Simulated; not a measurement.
How much do the gradients of Ca3P2O8 depend on the method?

Cell: a COD entry whose atoms were relaxed with PBE, the cell held.

```cif
data_Ca3P2O8
_symmetry_space_group_name_H-M 'R-3m:H'
_symmetry_Int_Tables_number 166
_cell_length_a 5.2522
_cell_length_b 5.2522
_cell_length_c 18.6900
_cell_angle_alpha 90.000
_cell_angle_beta 90.000
_cell_angle_gamma 120.000
loop_
_atom_site_label
_atom_site_type_symbol
_atom_site_symmetry_multiplicity
_atom_site_Wyckoff_symbol
_atom_site_fract_x
_atom_site_fract_y
_atom_site_fract_z
Ca1 Ca 3 a 0.0000 0.0000 0.0000
Ca2 Ca 6 c 0.0000 0.0000 0.2035
P P 6 c 0.0000 0.0000 0.4050
O6 O 6 c 0.0000 0.0000 0.3229
O8 O 18 h 0.8388 0.6776 0.4330
```

One atom of each set is listed; the run and its k-mesh use a cell of 13 atoms with edges of 6.93, 6.93, 6.93 Å.

First run. Method: Kohn–Sham DFT, PBE, plane waves and PAW, scalar-relativistic, 420 eV cutoff, Γ-centred 5×5×5 k-points, Fermi–Dirac smearing 0.02 eV.

| site | V_zz (10²¹ V/m²) | η |
| --- | --- | --- |
| Ca1 | -4.78 | 0.00 |
| Ca2 | -3.91 | 0.00 |
| P | -0.81 | 0.00 |
| O6 | 8.36 | 0.00 |
| O8 | 7.96 | 0.29 |

Second run. The same atoms and settings, except that the functional is r2SCAN and the cutoff is 500 eV.

**Question.** Given the first result, estimate the second.

**Answer.** 

| site | V_zz | η | change of V_zz |
| --- | --- | --- | --- |
| Ca1 | -5.03 | 0.00 | -0.25 |
| Ca2 | -4.09 | 0.00 | -0.18 |
| P | -0.84 | 0.00 | -0.03 |
| O6 | 8.44 | 0.00 | +0.08 |
| O8 | 8.18 | 0.29 | +0.22 |

The largest change of V_zz is on Ca1, from -4.78 to -5.03. In per cent, |V_zz| changes by +5 on Ca, +4 on P, +1 to +3 on O (all sites that start above 0.5).

For the second run: The largest force is 0.6 eV/Å, so the atoms aren't at the calculated equilibrium and relaxing them would move these values.

Two timed runs behind this (inputs of 13 atoms) needed 31 s of wall time each, on one thread of Arm Neoverse V2. Launch command: `dft run input.yaml --threads 1 --pin off --max-ram 2560MiB --backend cpu --events-out ev --progress --plain --runs-dir out`. The hosts were shared, so the times are rough. The program was a development build.
